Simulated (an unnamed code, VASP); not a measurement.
One calculation of CaF2, two programs

INCAR

```
PREC = Accurate
ENCUT = 520
EDIFF = 1E-6
ISMEAR = 0
SIGMA = 0.05
LREAL = False
LASPH = True
NELM = 60
ALGO = Normal
ISIF = 2
LWAVE = False
LCHARG = True
GGA = PE
LELF = True
LVHAR = True
NBANDS = 19
```

File KPOINTS:

```
Automatic mesh
0
Gamma
  8 8 8
```

POSCAR

```
CaF2
1.0
    3.7495730000      0.0000000000      0.0000000000
    0.0000000000      3.7495730000      0.0000000000
    0.0000000000      0.0000000000      3.0228940000
Ca F
1 2
Direct
    0.0000000000      0.0000000000      0.5000000000
    0.0000000000      0.5000000000      0.0000000000
    0.5000000000      0.0000000000      0.0000000000
```

Input for the unnamed code:

```yaml
crystal:
  lattice:
    - [3.749573, 0.0, 0.0]
    - [0.0, 3.749573, 0.0]
    - [0.0, 0.0, 3.022894]
  atoms:
    - { symbol: Ca, position: [0.0, 0.0, 0.5] }
    - { symbol: F, position: [0.0, 0.5, 0.0] }
    - { symbol: F, position: [0.5, 0.0, 0.0] }
basis:
  ecutwfc: 420
kpoints:
  mp_grid: { grid: [8, 8, 8] }
hamiltonian:
  xc: pbe
scf:
  occupations: { method: gaussian, width: 0.05 }
output:
  forces: true
  stress: true
  eigenvalues: true
```

The cell comes from a database or a generator and needn't be the stable form of this composition.

Alike in both runs: task single point; functional PBE; k mesh 8 × 8 × 8; occupations gaussian, width 0.05 eV; no spin polarisation.

|  | VASP | unnamed code |
| --- | --- | --- |
| version | VASP 6.6.1 | unnamed code |
| potentials or method | VASP PAW PBE potentials, release 64 (Ca_sv, F) | scalar-relativistic, plane waves, PAW |
| plane-wave cutoff (eV) | 520 | 420 |
| valence electrons in the cell | 24 | 24 |

VASP gave:

* gap on the k mesh at the Fermi level (eV): 5.14
* least direct gap on the mesh (eV): 5.74
* pressure (GPa): 0.0
* largest component of the traceless stress (GPa): 0.04

Task: Which values does the unnamed code return?

Result: gap on the k mesh at the Fermi level (eV): 5.16; least direct gap on the mesh (eV): 5.75; pressure (GPa): -0.2; largest component of the traceless stress (GPa): 0.09.

A k mesh can miss the band edges. As with any semilocal functional, this PBE gap is likely too small.
